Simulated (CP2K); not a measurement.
## LuN under changes of volume

One of the cells (13.532 Å³/atom); the others are scaled copies at fixed shape and fractional positions:

```xyz
2
Lattice="3.3701 0.0000 0.0000 1.6850 2.9186 0.0000 1.6850 0.9729 2.7517" Properties=species:S:1:pos:R:3 pbc="T T T"
Lu    0.0000    0.0000    0.0000
N     3.3701    1.9457    1.3758
```

| Property | Result |
| --- | --- |
| Program | CP2K 2026.2 |
| Functional | LDA |
| Potentials or basis | GTH_POTENTIALS Lu GTH-PADE-q25, N GTH-PADE-q5; DZVP-MOLOPT-SR-GTH, DZVP-MOLOPT-PBE-GTH basis |
| Density cutoff | 6123 eV |
| k mesh | 10 × 10 × 10 |
| Occupations | fermi-dirac, width 0.0259 eV |
| Spin | no spin polarisation |

| volume (Å³/atom) | energy over the lowest point (meV/atom) | pressure (GPa) |
| --- | --- | --- |
| 12.720 | 0.00 | -2.9 |
| 12.991 | 8.09 | -6.7 |
| 13.262 | 22.29 | -10.1 |
| 13.532 | 42.00 | -13.2 |
| 13.803 | 66.63 | -15.9 |
| 14.074 | 95.66 | -18.4 |
| 14.344 | ? | ? |

Task: What does the run at 14.344 Å³/atom give?

Result: Energy over the lowest point 128.60 meV/atom; pressure -20.6 GPa.

Worked out: A Birch-Murnaghan fit of order 3 (a polynomial in V^(-2/3)) to the other rows has its minimum at 12.54 Å³/atom, just outside them, with B0 = V·E''(V) = 204 GPa and B' = 4.3. It gives 128.47 meV/atom at 14.344 Å³/atom, against the run's 128.60, and -dE/dV = -20.5 GPa, against -20.6.

Energies are extrapolated to zero smearing.

Caveats: the basis of atomic orbitals isn't converged, which shifts pressures, moduli and gaps.

Run times: 7 timed runs behind this (LDA single point; inputs of 2 atoms) needed 4.1 to 5.9 min of wall time each (median 5.2 min), on 4 threads of AMD EPYC 7571. Launch command: `OMP_NUM_THREADS=4 cp2k.psmp -i lun_eos.inp -o lun_eos.out`. The hosts were shared, so the times are rough.
